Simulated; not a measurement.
# CdAs2: a trial structure relaxed

Where does CdAs2 go from the start given, structure listed in a database for this formula (I4_122, No. 98)?

Computed with an electronic-structure code (DFT PBE, scalar-relativistic, plane waves, PAW, unless a step's input says otherwise).

### 1 The structure to begin with

The structure is tetragonal, space group I4_122 (No. 98). Conventional cell: a = 8.038 Å, b = 8.038 Å, c = 4.726 Å, α = 90.00°, β = 90.00°, γ = 90.00°. Around Cd (site symmetry 222) lie 4 As at 2.72 Å. As (site symmetry 2) is surrounded by 2 As at 2.44 Å and 2 Cd at 2.72 Å.

Coordinates:

```cif
data_structure
_symmetry_space_group_name_H-M 'I4_122'
_symmetry_Int_Tables_number 98
_cell_length_a 8.0381
_cell_length_b 8.0381
_cell_length_c 4.7256
_cell_angle_alpha 90.000
_cell_angle_beta 90.000
_cell_angle_gamma 90.000
_cell_volume 305.33
loop_
_atom_site_label
_atom_site_type_symbol
_atom_site_symmetry_multiplicity
_atom_site_Wyckoff_symbol
_atom_site_fract_x
_atom_site_fract_y
_atom_site_fract_z
_atom_site_occupancy
Cd1 Cd 4 a 0.00000 0.50000 0.25000 1
As1 As 8 f 0.93829 0.75000 0.62500 1
```

(A quick probe on a coarse mesh, which set the mesh and smearing, is not shown.)

### 3 Full relaxation

Input file input.yaml:

```yaml
crystal:
  lattice:
    - [-4.0190588514, 4.0190588514, 2.3628173524]
    - [4.0190588514, -4.0190588514, 2.3628173524]
    - [4.0190588514, 4.0190588514, -2.3628173524]
  atoms:
    - { symbol: Cd, position: [0.75, 0.25, 0.5] }
    - { symbol: Cd, position: [0.0, 0.0, 0.0] }
    - { symbol: As, position: [0.375, 0.56329308, 0.68829308] }
    - { symbol: As, position: [0.31329308, 0.125, 0.68829308] }
    - { symbol: As, position: [0.875, 0.68670692, 0.31170692] }
    - { symbol: As, position: [0.43670692, 0.625, 0.31170692] }
basis:
  ecutwfc: 420
kpoints:
  mp_grid: { grid: [10, 10, 10] }
hamiltonian:
  xc: pbe
scf:
  occupations: { method: gaussian, width: 0.01 }
output:
  forces: true
  stress: true
  eigenvalues: true
relax:
  adjacent_minimum: "off"
  f_tol: 0.01
  max_steps: 80
  cell: { stress_tol: 0.05 }
```

On the command line:

```sh
dft run input.yaml --threads 1 --pin off --max-ram 2560MiB --backend cpu --events-out ev --progress --plain --runs-dir out
```

**Question.** What will these runs give?

**Answer**, as computed:

Formation energies count from the elements, computed with the same settings in runs not shown here.

| quantity | value |
| --- | --- |
| cell (conventional) | a = 8.143 Å, b = 8.143 Å, c = 4.757 Å, α = 90.00°, β = 90.00°, γ = 90.00° |
| space group | I4_122 (No. 98) |
| volume | 26.29 Å³/atom |
| gap on the mesh | 0.21 eV |
| formation energy from the elements | -0.090 eV/atom |

In words: The space group stayed I4_122, and from the first guess the volume went from 25.44 to 26.29 Å³/atom. With -0.09 eV/atom it lies under the elements, which doesn't yet make it stable against other compounds of them.

Wall-clock times with 6 atoms in the input: PBE single point, 9.4 s; PBE cell relaxation, 9.6 min. They ran on one thread of Intel Xeon at 2.5 GHz (Skylake/Cascade Lake). Each time covers all that its run computed. The hosts were shared, and the program was a development build.
